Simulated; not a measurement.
Space group P-3m1 (No. 164). a = 4.132 Å, b = 4.132 Å, c = 7.099 Å, α = 90.00°, β = 90.00°, γ = 120.00°
| atom | site | symmetry | x | y | z |
| --- | --- | --- | --- | --- | --- |
| Sr | 1a | -3m. | 0.0000 | 0.0000 | 0.0000 |
| Zn | 2d | 3m. | 0.6667 | 0.3333 | 0.3702 |
| As | 2d | 3m. | 0.6667 | 0.3333 | 0.7298 |

Equation of state of this SrZn2As2 structure (not necessarily the ground state), with shape and atoms relaxed at each volume where symmetry leaves them free. Level of theory: DFT LDA, scalar-relativistic, plane waves, PAW.

Plane waves to 420 eV, a k mesh through Γ of 12×12×6 on the computed 5-atom cell and Gaussian smearing (0.01 eV); no spin polarisation.

```tsv
V (Å³/atom)	E − E(largest V) (meV/atom)	P (GPa)	gap on mesh (eV)
18.476	42.31	11.36	0.43
19.106	4.90	7.78	0.46
19.736	-19.54	4.74	0.48
20.366	-32.98	2.16	0.39
20.996	-37.10	-0.01	0.32
21.626	-33.29	-1.86	0.25
22.256	-22.76	-3.44	0.18
23.096	0.00	-5.18	0.09
```

Task: Fit a third-order Birch–Murnaghan equation to E(V).

Result: V0 = 20.99 Å³/atom, B0 = 67 GPa, B0' = 4.4.

Wall times with 5 atoms in the input, where recorded: LDA fixed-volume relaxation (4 runs), 30 to 36 s each; LDA cell relaxation, 66 s. They ran on 2 threads of Arm Neoverse V2. Each time covers all that its run computed. The hosts were shared with other jobs. The program was a development build.
